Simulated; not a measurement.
Crystal: CrTe2.

```xyz
3
Lattice="3.8633 0.0000 0.0000 -1.9316 3.3457 0.0000 0.0000 0.0000 6.1996" Properties=species:S:1:pos:R:3 pbc="T T T"
Te    1.9316    1.1152    4.6365
Te    0.0000    2.2305    1.5631
Cr    0.0000    0.0000    3.0998
```

The cell is a database's computed one.

```yaml
Program: an electronic-structure code
Task: relaxation of cell and atoms
Functional: PBEsol
Dispersion: D3(BJ)
Potentials_or_basis: built-in PAW
Cutoff: "420 eV (not typed: the program's choice for these potentials)"
k_mesh: 8 × 8 × 5
Occupations: fermi-dirac, width 0.05 eV
Spin: collinear spin, ferromagnetic start
Starting_moments: "[0.0, 0.0, 3.0] μB"
```

At the start: volume 26.71 Å³/atom.

**Question.** Where does the relaxation end?

**Answer.** It ends after 7 steps and the volume is 22.58 Å³/atom (-15.4 %); space group P-3m1 (No. 164, to 0.05 Å); moment 2.36 μB per cell.

The path:
```csv
step,energy change (eV),largest force (eV/Å),volume (Å³)
1,0.0000,0.2180,80.13
2,-0.2692,0.2633,69.06
3,-0.2835,0.0536,68.01
4,-0.2842,0.0423,67.91
5,-0.2844,0.0119,67.77
6,-0.2844,0.0002,67.75
7,-0.2820,0.0005,67.75
```

Final structure:
```cif
data_structure
_symmetry_space_group_name_H-M 'P 1'
_symmetry_Int_Tables_number 1
_cell_length_a 3.6847
_cell_length_b 3.6847
_cell_length_c 5.7621
_cell_angle_alpha 90.000
_cell_angle_beta 90.000
_cell_angle_gamma 120.000
_cell_volume 67.75
loop_
_atom_site_label
_atom_site_type_symbol
_atom_site_fract_x
_atom_site_fract_y
_atom_site_fract_z
_atom_site_occupancy
Te1 Te 0.66667 0.33333 0.76672 1
Te2 Te 0.33333 0.66667 0.23328 1
Cr1 Cr 0.00000 0.00000 0.50000 1
```

Caveat: the volume moved by over 15 %; the plane-wave basis is chosen anew once the cell has moved, so the energies of steps on either side of that aren't comparable; a cell with one magnetic atom can't hold antiferromagnetic order, which such compounds often take; the PAW data sets come from PBE, with cores solved anew for the run's functional, which leaves a small shift of forces and pressure.

Time and hardware: the PBEsol+D3(BJ) cell relaxation behind this (3 atoms in its input) needed 23 s of wall time on 2 threads of Intel Xeon 6975P-C (Granite Rapids), with a peak memory of 0.52 GiB. The command was `dft run input.yaml --threads 2 --pin off --max-ram 5632MiB --backend cpu --events-out ev --progress --plain --runs-dir out`. The host was shared with other jobs. The program was a development build.
